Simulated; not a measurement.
Starting structure of a cell relaxation (symmetry kept):

```cif
data_structure
_symmetry_space_group_name_H-M 'I4/mmm'
_symmetry_Int_Tables_number 139
_cell_length_a 4.7284
_cell_length_b 4.7284
_cell_length_c 11.1958
_cell_angle_alpha 90.000
_cell_angle_beta 90.000
_cell_angle_gamma 90.000
_cell_volume 250.31
loop_
_atom_site_label
_atom_site_type_symbol
_atom_site_symmetry_multiplicity
_atom_site_Wyckoff_symbol
_atom_site_fract_x
_atom_site_fract_y
_atom_site_fract_z
_atom_site_occupancy
Sn1 Sn 2 a 0.00000 0.00000 0.00000 1
Bi1 Bi 2 b 0.50000 0.50000 0.00000 1
Bi2 Bi 4 d 0.50000 0.00000 0.25000 1
```

Method: DFT PBE+D3(BJ), scalar-relativistic, plane waves, PAW.

Cutoff 420 eV; k points 12×12×12 on the computed 4-atom cell (Γ-centred); Gaussian smearing, width 0.10 eV; no spin polarisation.

Question: What does it relax to?

Answer: The volume goes down by 1.51 Å³/atom to 29.78 Å³/atom, and the energy falls by 11.5 meV/atom. Final structure:
```cif
data_structure
_symmetry_space_group_name_H-M 'I4/mmm'
_symmetry_Int_Tables_number 139
_cell_length_a 4.6724
_cell_length_b 4.6724
_cell_length_c 10.9136
_cell_angle_alpha 90.000
_cell_angle_beta 90.000
_cell_angle_gamma 90.000
_cell_volume 238.26
loop_
_atom_site_label
_atom_site_type_symbol
_atom_site_symmetry_multiplicity
_atom_site_Wyckoff_symbol
_atom_site_fract_x
_atom_site_fract_y
_atom_site_fract_z
_atom_site_occupancy
Sn1 Sn 2 a 0.00000 0.00000 0.00000 1
Bi1 Bi 2 b 0.50000 0.50000 0.00000 1
Bi2 Bi 4 d 0.50000 0.00000 0.25000 1
```

Course of the relaxation (steps run on the plane waves of an earlier cell, and the basis is chosen afresh near the end, so energy and pressure can step there; trial steps that raised the energy were taken back; energies are free energies):

```json
{"step": "1", "E − E_final (meV/atom)": "11.5", "P (GPa)": "-2.33", "V (Å³/atom)": "31.29"}
{"step": "2", "E − E_final (meV/atom)": "1.5", "P (GPa)": "0.92", "V (Å³/atom)": "29.36"}
{"step": "3", "E − E_final (meV/atom)": "-0.1", "P (GPa)": "-0.09", "V (Å³/atom)": "29.87"}
{"step": "4", "E − E_final (meV/atom)": "-0.2", "P (GPa)": "-0.06", "V (Å³/atom)": "29.84"}
{"step": "5", "E − E_final (meV/atom)": "-0.3", "P (GPa)": "0.00", "V (Å³/atom)": "29.78"}
{"step": "6", "E − E_final (meV/atom)": "0.0", "P (GPa)": "0.00", "V (Å³/atom)": "29.78"}
```

Spin–orbit coupling is left out, which can shift energies with elements as heavy as these.

Cost: 1 run of about 4 core-minutes, on Intel Xeon Processor @ 2.70GHz (shared hosts).